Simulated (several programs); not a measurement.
## What each method gives for Cd2TeSe (P-4m2)

Cd2TeSe (P-4m2) from a database structure, relaxed with r2SCAN in the unnamed code, was computed with several methods. Space group P-4m2 (No. 115), tetragonal; a = 4.496 Å, c = 6.324 Å in the conventional setting, 31.95 Å³ an atom. Around Cd lie 2 Se at 2.68 Å and 2 Te at 2.81 Å; around Te lie 4 Cd at 2.81 Å; around Se lie 4 Cd at 2.68 Å. No spin polarisation and no zero-point or thermal motion.

```cif
data_structure
_symmetry_space_group_name_H-M 'P 1'
_symmetry_Int_Tables_number 1
_cell_length_a 4.4956
_cell_length_b 4.4956
_cell_length_c 6.3241
_cell_angle_alpha 90.000
_cell_angle_beta 90.000
_cell_angle_gamma 90.000
_cell_volume 127.82
loop_
_atom_site_label
_atom_site_type_symbol
_atom_site_fract_x
_atom_site_fract_y
_atom_site_fract_z
_atom_site_occupancy
Cd1 Cd 0.50000 0.00000 0.76782 1
Cd2 Cd 0.00000 0.50000 0.23218 1
Te1 Te 0.00000 0.00000 0.50000 1
Se1 Se 0.50000 0.50000 0.00000 1
```

Gaps and times are for a single point on this cell; volume and bulk modulus come from each method's own relaxation or energy curve at fixed shape, which is too stiff where a cell has free coordinates or axes. Times are rough, from shared hosts (AMD EPYC 9R45 96-Core Processor; Arm Neoverse V1), and each method has its own mesh and cell size. A dagger marks a closed or tiny gap in a crystal that DFT finds insulating: a failure of the method or a wrong SCF state. A double dagger marks a value from a curve with shape and coordinates held. A star marks a curve whose lowest point is an end point. PM6 (MOPAC), PM7 (MOPAC), GFN1-xTB (tblite), GFN2-xTB (tblite) treat a cluster of cells at its zone centre, which samples few k points: where these miss a band edge, the gap comes out too large for that reason alone. Gaps from k meshes are read at a limited set of points (mesh, symmetry points, PBE's band edges), so each method's own least gap may be somewhat smaller. Force fields have no electrons; where one was fitted to this phase, its volume and modulus reflect the fit. xTB and the PM methods were fitted mostly to molecules, and can miss a solid's gap by electronvolts. Minimal bases can be far off for gaps. Times of the plane-wave ladder aren't listed, since it ran on unlike processors and cards. GLLB-SC's gap includes the derivative discontinuity. G0W0 is at finite bands, cutoff and mesh. d marks a direct gap, i an indirect one (no mark: not told apart), a dash a value that wasn't computed or didn't pass its checks.

```csv
method,kind,gap (eV),own volume (Å³/atom),bulk modulus (GPa),atoms computed,processor time
PBEsol,semilocal,–,31.06,–,4,–
CdTeZnSeHgS0.sw (LAMMPS),force field,–,30.73,47‡,4,–
CdTeSe.bop.table (LAMMPS),force field,–,30.63,43‡,4,–
PM7 (MOPAC),semi-empirical,4.82,31.64‡,124‡,cluster,–
GFN1-xTB (tblite),tight binding,0.00†,34.65‡,37‡,cluster,–
GFN2-xTB (tblite),tight binding,2.08,35.35*‡,24*‡,cluster,–
light PBE (260 eV and a coarse mesh),light plane-wave,0.38 d,–,–,4,2.6 s
PBE/SZV (CP2K),small basis,0.73 d,34.59‡,40‡,4,–
LDA,semilocal,0.20 d,–,–,4,–
PM6 (MOPAC),semi-empirical,2.79,–,–,cluster,–
PBE,semilocal,0.46 d,32.90,40‡,4,–
PBE/single zeta (GPAW),small basis,0.54 d,–,–,4,–
PBE/DZVP (CP2K),small basis,0.48 d,33.39‡,39‡,4,–
GLLB-SC (GPAW),model potential,1.14,–,–,4,–
r2SCAN,semilocal,0.92 d,31.95,45‡,4,–
PBE+SOC,semilocal,0.24 d,–,–,4,–
PBE0,hybrid,1.93 d,–,–,4,–
HSE06,hybrid,1.32 d,–,–,4,–
G0W0@LDA (140 eV screening cutoff),many-body,0.87,–,–,4,–
G0W0@r2SCAN (140 eV screening cutoff),many-body,1.29,–,–,4,–
G0W0@HSE06 (140 eV screening cutoff),many-body,1.54,–,–,4,–
G0W0@PBE (210 eV screening cutoff),many-body,0.96,–,–,4,–
```

Against HSE06 (1.32 eV) and with closed or daggered gaps left aside, the nearest gap at the points sampled is that of G0W0@r2SCAN (140 eV screening cutoff) (-0.03 eV) and the farthest that of PM7 (MOPAC) (+3.50 eV). HSE06 is only a yardstick of convenience, and nearness to it can be luck.

Volumes against r2SCAN's: PBEsol -2.8 %, CdTeZnSeHgS0.sw (LAMMPS) -3.8 %, CdTeSe.bop.table (LAMMPS) -4.1 %, PBE +2.9 %.

Only the rows marked +SOC include spin-orbit coupling.
